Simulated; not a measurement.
# Two self-consistent states of LiVCuO4

An SCF can end in more than one state. Here LiVCuO4, a database entry, slightly rescaled, is run from each state found earlier: which lies lowest, and what else changes?

The COD entry's cell or inner coordinates are ideal or old and differ from later refinements, so a difference from it is no clean test against experiment.

Computed, not measured: unnamed code, DFT, PBE, plane waves, PAW.

**1. The cell**

The structure is orthorhombic, space group Imma (No. 74). Conventional cell: a = 5.577 Å, b = 5.733 Å, c = 8.635 Å, α = 90.00°, β = 90.00°, γ = 90.00°. V (site symmetry mm2) has 4 O at 1.76 to 1.79 Å as nearest neighbours. Cu (site symmetry 2/m) has 6 O at 2.00 to 2.16 Å as nearest neighbours. Li (site symmetry 2/m) is surrounded by 6 O at 2.00 to 2.16 Å. Around O (site symmetry m) lie 1 V at 1.79 Å and 2 Li at 2.00 Å and 1 Cu at 2.16 Å. O (site symmetry m) is surrounded by 1 V at 1.76 Å and 2 Cu at 2.00 Å and 1 Li at 2.16 Å.

As a file:

```
V Cu Li O
1.0
    -2.78872    2.86668    4.31729
     2.78872   -2.86668    4.31729
     2.78872    2.86668   -4.31729
V Cu Li O
2 2 2 8
Direct
  0.62500 0.37500 0.25000
  0.37500 0.62500 0.75000
  0.00000 0.00000 0.00000
  0.50000 0.00000 0.50000
  0.00000 0.00000 0.50000
  0.00000 0.50000 0.00000
  0.25000 0.25000 0.00000
  0.75000 0.25000 0.50000
  0.75000 0.75000 0.00000
  0.25000 0.75000 0.50000
  0.25000 0.25000 0.50000
  0.25000 0.75000 0.00000
  0.75000 0.25000 0.00000
  0.75000 0.75000 0.50000
```

The states: A, Cu3 up, Cu4 down (collinear spin); B, Cu3 up, Cu4 up (collinear spin). Each run reads its own saved solution as saved_state.

**2. State A: the run**

File input.yaml:

```yaml
crystal:
  lattice:
    - [-2.78872453, 2.8666825, 4.31729292]
    - [2.78872453, -2.8666825, 4.31729292]
    - [2.78872453, 2.8666825, -4.31729292]
  atoms:
    - { symbol: V, position: [0.625, 0.375, 0.25], spin: 2.0 }
    - { symbol: V, position: [0.375, 0.625, 0.75], spin: -2.0 }
    - { symbol: Cu, position: [0.0, 0.0, 0.0], spin: 1.0 }
    - { symbol: Cu, position: [0.5, 0.0, 0.5], spin: -1.0 }
    - { symbol: Li, position: [0.0, 0.0, 0.5] }
    - { symbol: Li, position: [0.0, 0.5, 0.0] }
    - { symbol: O, position: [0.25, 0.25, 0.0] }
    - { symbol: O, position: [0.75, 0.25, 0.5] }
    - { symbol: O, position: [0.75, 0.75, 0.0] }
    - { symbol: O, position: [0.25, 0.75, 0.5] }
    - { symbol: O, position: [0.25, 0.25, 0.5] }
    - { symbol: O, position: [0.25, 0.75, 0.0] }
    - { symbol: O, position: [0.75, 0.25, 0.0] }
    - { symbol: O, position: [0.75, 0.75, 0.5] }
  symmetry: { detect: false, time_reversal: true }
kpoints:
  mp_grid: { grid: [5, 5, 5], shift: [0, 0, 0] }
magnetization:
  spin_polarized: true
scf:
  occupations: { method: fermi_dirac }
  lower_state_search: "off"
  max_iter: 200
hamiltonian:
  pseudopotentials: { kind: paw }
  xc: pbe
basis:
  ecutwfc: 420
  fft_grid_basis: typed
output:
  forces: true
  stress: true
  eigenvalues: true
  populations: true
  elf: true
  write_potential: true
  volumetric_format: npy
  dos:
    e_range: [-12, 8]
    de: 0.05
    projected: { site_lists: { Cu: [Cu], Li: [Li], O: [O], V: [V] } }
checkpoint:
  read: saved_state
```

**4. State B: the run**

input.yaml: that of step 2 with these lines changed.

```diff
@@ -6,6 +6,6 @@
   atoms:
-    - { symbol: V, position: [0.625, 0.375, 0.25], spin: 2.0 }
-    - { symbol: V, position: [0.375, 0.625, 0.75], spin: -2.0 }
-    - { symbol: Cu, position: [0.0, 0.0, 0.0], spin: 1.0 }
-    - { symbol: Cu, position: [0.5, 0.0, 0.5], spin: -1.0 }
+    - { symbol: V, position: [0.625, 0.375, 0.25] }
+    - { symbol: V, position: [0.375, 0.625, 0.75] }
+    - { symbol: Cu, position: [0.0, 0.0, 0.0] }
+    - { symbol: Cu, position: [0.5, 0.0, 0.5] }
     - { symbol: Li, position: [0.0, 0.0, 0.5] }
@@ -23,2 +23,16 @@
   mp_grid: { grid: [5, 5, 5], shift: [0, 0, 0] }
+  band_path:
+    path:
+      - [0.0, 0.0, 0.0]
+      - [0.5, 0.5, -0.5]
+      - [0.35431054, 0.64568946, -0.35431054]
+      - [-0.35431054, 0.35431054, 0.35431054]
+      - [0.0, 0.0, 0.0]
+      - [0.360224, -0.360224, 0.360224]
+      - [0.639776, 0.360224, -0.360224]
+      - [0.5, 0.5, -0.5]
+      - [0.0, 0.0, 0.0]
+      - [0.0, 0.5, 0.0]
+      - [0.25, 0.25, 0.25]
+    npoints: 6
 magnetization:
```

(Steps that only read results are left out.)

**Question.** What will these runs give? Wanted: for each run, free energy; largest site moment; size of the net moment; gap; pressure; largest force.

**Answer**, as computed:

| state | free energy (meV/atom) | largest site moment (μB) | size of the net moment (μB/cell) | gap (eV) | pressure (GPa) | largest force (eV/Å) | SCF cycles |
| --- | --- | --- | --- | --- | --- | --- | --- |
| A | 3.0 | 0.53 | 0.00 | metal | 0.1 | 2.47 | 19 |
| B | 0.0 | 0.59 | 1.96 | half-metal | 0.1 | 2.46 | 11 |

What this shows: State B wins by 3.0 meV per atom over A. They differ in kind: A is a metal, B is a half-metal. The atoms are far from rest (forces to 2.5 eV/Å), so order and character hold for this geometry alone. Every run converged, so convergence alone does not show that a state is the lowest.

Limits of this run: a 3d oxide or halide that comes out metallic without a U or exact exchange, which may be an insulator in nature; the k mesh is coarse for a cell without a gap.

Of two timed runs behind this (inputs of 14 atoms), the shorter took 2.1 min of wall time and the longer 2.3 min, on 2 threads (processor not recorded). The program was a development build.
